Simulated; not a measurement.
# InOF: pressure and gap against volume

A database entry relaxed whole under r2SCAN (Fddd):

```xyz
12
Lattice="0.0000 4.1984 5.1121 3.5303 0.0000 5.1121 3.5303 4.1984 0.0000" Properties=species:S:1:pos:R:3 pbc="T T T"
In    5.2955    4.6151    7.6682
In    5.2955    7.9801    7.6682
In    3.5303    5.8809    5.1121
In    3.5303    2.5159    5.1121
O     5.2955    6.2976    6.2721
O     5.2955    6.2976    9.0643
O     3.5303    4.1984    6.5082
O     3.5303    4.1984    3.7160
F     0.8826    3.1488    3.8341
F     0.8826    1.0496    1.2780
F     2.6477    3.1488    1.2780
F     2.6477    1.0496    3.8341
```

The cell was scaled uniformly, its shape held, and the atoms relaxed at each volume with plane-wave PAW DFT (r2SCAN, 500 eV, 6×6×6 Γ-centred mesh, fermi-dirac occupations of width 0.020 eV; no spin, no spin-orbit coupling). One row is withheld.

```tsv
volume (Å³/atom)	energy over the lowest (meV/atom)	pressure (GPa)	gap over mesh and path (eV)
11.871	25.5	11.42	2.562
12.123	10.9	7.18	2.417
12.376	?	?	?
12.628	0.0	0.00	2.141
12.881	2.4	-3.03	2.009
13.133	9.4	-5.73	1.882
13.386	20.3	-8.15	1.758
```

Task: Fit the pressures of the other rows to the third-order Birch-Murnaghan form.

Result: With f = [(V₀/V)^(2/3) − 1]/2 and P = 3B₀f(1 + 2f)^(5/2)[1 + 3(B₀′ − 4)f/2], least squares gives V₀ = 12.63 Å³ an atom, B₀ = 160 GPa and B₀′ = 4.6; the rows miss the fit by less than 0.01 GPa. The slope of the energies differs from these pressures by less than 0.05 GPa.

Task: How does the gap move with volume?

Result: A parabola in ln(V/V₀) through the other rows has the slope dE_g/d ln V = -6.7 eV at V₀, so by B₀ the gap moves by +42 meV a GPa at this fixed shape: it widens under pressure.

Task: What does the withheld row hold?

Result: The fit gives 3.38 GPa at 12.376 Å³; the run gave 3.38 GPa and 2.6 meV an atom. Its gap is 2.277 eV, against 2.276 eV from the parabola.

Caveats: the shape of the cell was held, so B₀ is an upper bound where the axes differ in stiffness; 0 K, fixed nuclei; the symmetry was kept, and this need not be the phase that is stable at 0 K; one mesh for all volumes; r2SCAN gaps lie as a rule under measured ones; the slope of the gap can be off by tens of per cent, more where shallow d levels or spin-orbit coupling act on the edges; pressure is positive in compression.

Time and hardware: 8 timed runs behind this (inputs of 12 atoms) took 46 s to 1.8 min of wall time each (median 80 s), on 4 threads of Intel Xeon Platinum 8259CL (Skylake/Cascade Lake). Launch command: `dft run input.yaml --threads 4 --pin off --max-ram 10240MiB --backend cpu --events-out ev --progress --plain --runs-dir out`. The hosts were shared, so the times are rough. The program was a development build.
